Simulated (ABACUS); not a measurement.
Runs of ABACUS 3.10.1 on Nb3Au. It takes space group Pm-3n (No. 223, cubic). The conventional cell has a = 5.215 Å, b = 5.215 Å, c = 5.215 Å, α = 90.00°, β = 90.00°, γ = 90.00°. Au (site symmetry m-3) has 12 Nb at 2.92 Å as nearest neighbours. Nb (site symmetry -4m2) has 2 Nb at 2.61 Å and 4 Au at 2.92 Å as nearest neighbours. 

| cell | gap on the mesh (eV) | pressure (GPa) | largest force (eV/Å) |
| --- | --- | --- | --- |
| cell strained by +0.06 along c | none | -7.1 | 0.29 |
| as given | none | 2.0 | - |
| cell strained by -0.03 along c | none | 8.5 | 0.17 |
| cell strained by +0.03 along c | none | (a) | (b) |
| cell strained by -0.06 along c | none | (c) | 0.39 |

Alike in all rows: task single point; level PBE; potentials or basis PseudoDojo NC SR 0.4.1 PBE standard, DZP LCAO (the cutoffs set its grid); no spin polarisation; k mesh 4 × 4 × 4; cutoff (eV) 1361; smearing fermi-dirac 0.05 eV.

Fill in the values left out.

(a) -3.1; (b) 0.14; (c) 16.7.

Caveats: the atomic orbitals were generated for these runs and aren't a published set; the basis of atomic orbitals isn't converged, which shifts pressures, moduli and gaps.

A k mesh can miss the band edges, and the runs leave out spin-orbit coupling on Au, Nb.

A gap of «none» marks a metal or a gap under the smearing width.

Timing: 5 timed runs behind this (PBE single point; inputs of 8 atoms) needed 11 to 15 s of wall time each (median 15 s), on 4 MPI ranks of Intel Xeon 6975P-C (Granite Rapids). The hosts were shared, so the times are rough.
